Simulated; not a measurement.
# Equation of state of YSi₂Ir₂

A database entry relaxed whole under r2SCAN (I4/mmm):

```
Y Si Ir
1.0
    -2.03118    2.03118    4.96775
     2.03118   -2.03118    4.96775
     2.03118    2.03118   -4.96775
Y Si Ir
1 2 2
Direct
  0.00000 0.00000 0.00000
  0.37783 0.37783 0.00000
  0.62217 0.62217 0.00000
  0.75000 0.25000 0.50000
  0.25000 0.75000 0.50000
```

The cell was scaled uniformly, its shape held, and the atoms relaxed at each volume with plane-wave PAW DFT (r2SCAN, 500 eV, 11×11×11 Γ-centred mesh, fermi-dirac occupations of width 0.100 eV; no spin, no spin-orbit coupling). One row is withheld.

```json
{"volume (Å³/atom)": "15.413", "energy over the lowest (meV/atom)": "39.2", "pressure (GPa)": "13.53"}
{"volume (Å³/atom)": "15.740", "energy over the lowest (meV/atom)": "?", "pressure (GPa)": "?"}
{"volume (Å³/atom)": "16.068", "energy over the lowest (meV/atom)": "4.1", "pressure (GPa)": "4.03"}
{"volume (Å³/atom)": "16.396", "energy over the lowest (meV/atom)": "0.0", "pressure (GPa)": "0.03"}
{"volume (Å³/atom)": "16.724", "energy over the lowest (meV/atom)": "3.6", "pressure (GPa)": "-3.53"}
{"volume (Å³/atom)": "17.052", "energy over the lowest (meV/atom)": "14.2", "pressure (GPa)": "-6.71"}
{"volume (Å³/atom)": "17.380", "energy over the lowest (meV/atom)": "30.9", "pressure (GPa)": "-9.53"}
```

Q: Fit the pressures of the other rows to the third-order Birch-Murnaghan form.

A: With f = [(V₀/V)^(2/3) − 1]/2 and P = 3B₀f(1 + 2f)^(5/2)[1 + 3(B₀′ − 4)f/2], least squares gives V₀ = 16.40 Å³ an atom, B₀ = 188 GPa and B₀′ = 4.7; the rows miss the fit by less than 0.01 GPa. The slope of the energies differs from these pressures by less than 0.05 GPa.

Q: What does the withheld row hold?

A: The fit gives 8.50 GPa at 15.740 Å³; the run gave 8.51 GPa and 16.8 meV an atom.

Caveats: the shape of the cell was held, so B₀ is an upper bound where the axes differ in stiffness; 0 K, fixed nuclei; the symmetry was kept, and this need not be the phase that is stable at 0 K; one mesh for all volumes; pressure is positive in compression.

Run times: 8 timed runs behind this (inputs of 5 atoms) took 58 to 95 s of wall time each (median 77 s), on 2 threads of Arm Neoverse V2. Launch command: `dft run input.yaml --threads 2 --pin off --max-ram 5632MiB --backend cpu --events-out ev --progress --plain --runs-dir out`. The hosts were shared, and the program was a development build.
